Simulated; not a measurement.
# In2Ni3S2 (R-3m): equation of state

The task here is to estimate one member of a computed series from the others.

Computed with an electronic-structure code (DFT PBE, scalar-relativistic, plane waves, PAW, unless a step's input says otherwise).

### The system as given

It takes space group R-3m (No. 166, trigonal). The conventional cell has a = 5.435 Å, b = 5.435 Å, c = 13.638 Å, α = 90.00°, β = 90.00°, γ = 120.00°. In (site symmetry -3m) has 6 Ni at 2.72 Å and 2 S at 3.05 Å as nearest neighbours. In (site symmetry -3m) is surrounded by 6 Ni at 2.76 Å. Ni (site symmetry 2/m) is surrounded by 2 S at 2.17 Å. S (site symmetry 3m) is surrounded by 3 Ni at 2.17 Å and 1 In at 3.05 Å.

As a file:

```xyz
7
Lattice="2.7177 1.5690 4.5459 -2.7177 1.5690 4.5459 0.0000 -3.1381 4.5459" Properties=species:S:1:pos:R:3 pbc="T T T"
In    0.0000    0.0000    6.8188
In    0.0000    0.0000    0.0000
Ni    1.3588    0.7845    2.2729
Ni   -1.3588    0.7845    2.2729
Ni    0.0000   -1.5690    2.2729
S     0.0000    0.0000    9.8680
S     0.0000    0.0000    3.7696
```

An earlier run at PBE left this cell at 16.615 Å³/atom and -0.01 GPa (8×8×8 mesh).

Volume factors to run: 0.980, 1.020, 0.960, 1.040.

The first run:

The input, input.yaml:

```yaml
crystal:
  lattice:
    - [2.6994337678, 1.5585188125, 4.5153607206]
    - [-2.6994337678, 1.5585188125, 4.5153607206]
    - [0.0, -3.117037625, 4.5153607206]
  atoms:
    - { symbol: In, position: [0.5, 0.5, 0.5] }
    - { symbol: In, position: [0.0, 0.0, 0.0] }
    - { symbol: Ni, position: [0.5, 0.0, 0.0] }
    - { symbol: Ni, position: [0.0, 0.5, 0.0] }
    - { symbol: Ni, position: [0.0, 0.0, 0.5] }
    - { symbol: S, position: [0.7235898557, 0.7235898557, 0.7235898557] }
    - { symbol: S, position: [0.2764101443, 0.2764101443, 0.2764101443] }
basis:
  ecutwfc: 420
  ecutrho_ratio: 4
kpoints:
  mp_grid: { grid: [8, 8, 8] }
hamiltonian:
  xc: pbe
scf:
  occupations: { method: gaussian, width: 0.05 }
output:
  forces: true
  stress: true
  eigenvalues: true
relax:
  f_tol: 0.01
  max_steps: 40
  cell: { stress_tol: 0.1, fix: [volume] }
```

Launch:

```
> dft run input.yaml --threads 2 --pin off --max-ram 5120MiB --backend cpu --events-out ev --progress --plain --runs-dir out
```

Among the steps run: Volume × 0.980; Volume × 1.020; At 0.960 of the relaxed volume; Volume × 1.040.

One of the session's tables, all rows but one given; the rest of the session is left out.

| volume (Å³/atom) | energy (meV/atom) | pressure (GPa) |
| --- | --- | --- |
| 15.951 | 6.57 | 3.36 |
| 16.283 | 1.54 | 1.56 |
| 16.615 | 0.00 | -0.01 |
| 16.947 | ? | ? |
| 17.280 | 5.55 | -2.53 |

Q: Estimate the row for volume (Å³/atom) = 16.947 from the others.

Worked estimate for «energy (meV/atom)». A straight line through the neighbours (16.615, 0.00) and (17.280, 5.55) gives 0.00 + (5.55 − 0.00) × (16.947 − 16.615) / (17.280 − 16.615) = 2.77; a parabola fitted to 3 rows on both sides gives 1.33.

As computed: energy (meV/atom): 1.48; pressure (GPa): -1.37. In «energy (meV/atom)» the line misses by +1.29 and the parabola by -0.15.

volume (Å³/atom), energy (meV/atom) and a bar:
```
    15.95        6.6 ##############################
    16.28        1.5 #######
    16.62        0.0 
    16.95        1.5 #######
    17.28        5.6 #########################
```

Wall times with 7 atoms in the input, where recorded: PBE fixed-volume relaxation (4 runs), 42 to 59 s each; PBE single point, 85 s. They ran on 2 threads of Arm Neoverse V2. The times give a sense of scale, and aren't a controlled comparison. The hosts were shared with other jobs. The program was a development build.
